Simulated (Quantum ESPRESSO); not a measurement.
The system is CuI.

```
I Cu
1.0
     4.31000    0.00000    0.00000
    -2.15500    3.73257    0.00000
     0.00000    0.00000    7.09000
I Cu
2 2
Direct
  0.66667 0.33333 0.88500
  0.33333 0.66667 0.38500
  0.66667 0.33333 0.50000
  0.33333 0.66667 0.00000
```

Measurements of this composition are mostly on another form, of space group No. 216.

| Property | Result |
| --- | --- |
| Program | Quantum ESPRESSO 7.5 |
| Task | single point |
| Functional | PBE |
| Potentials or basis | SSSP 1.3 efficiency PBE |
| Cutoff | 748 eV |
| Density cutoff | 5987 eV |
| k mesh | 7 × 7 × 4 |
| Occupations | fermi-dirac, width 0.05 eV |
| Spin | no spin polarisation |

On this cell: pressure -0.3 GPa; largest force 0.162 eV/Å; band gap on the k mesh 1.08 eV, direct.

The same run follows on a disturbed copy (atoms moved at random, drawn with an rms of 0.05 Å):

```
CELL_PARAMETERS angstrom
4.31000 0.00000 0.00000
-2.15500 3.73257 0.00000
0.00000 0.00000 7.09000
ATOMIC_POSITIONS crystal
I 0.64888 0.31921 0.88776
I 0.32416 0.66750 0.38292
Cu 0.66339 0.32588 0.49708
Cu 0.34177 0.67623 0.00209
```

Task: What does the disturbed cell give?

Result: The energy moves by +6.5 meV/atom; pressure -0.1 GPa; largest force 0.468 eV/Å; band gap on the k mesh 1.09 eV, direct.

Forces on the atoms (eV/Å):
```
I    0.131  0.322 -0.313
I    0.114 -0.111 -0.063
Cu  -0.118  0.080  0.216
Cu  -0.127 -0.292  0.160
```

Stress tensor (GPa, compression positive):
```
-0.38 -0.04 -0.22
-0.04  0.96 -0.22
-0.22 -0.22 -0.87
```

Caveats: spin-orbit coupling is left out, which moves the levels of the heavy elements.

Of two timed runs behind this (PBE single point; inputs of 4 atoms), the shorter needed 2.1 min of wall time and the longer 6.8 min, on one thread of Arm Neoverse N1. Launch command: `OMP_NUM_THREADS=1 pw.x -in pw.in > pw.out`. The hosts were shared with other jobs, which can slow a run.
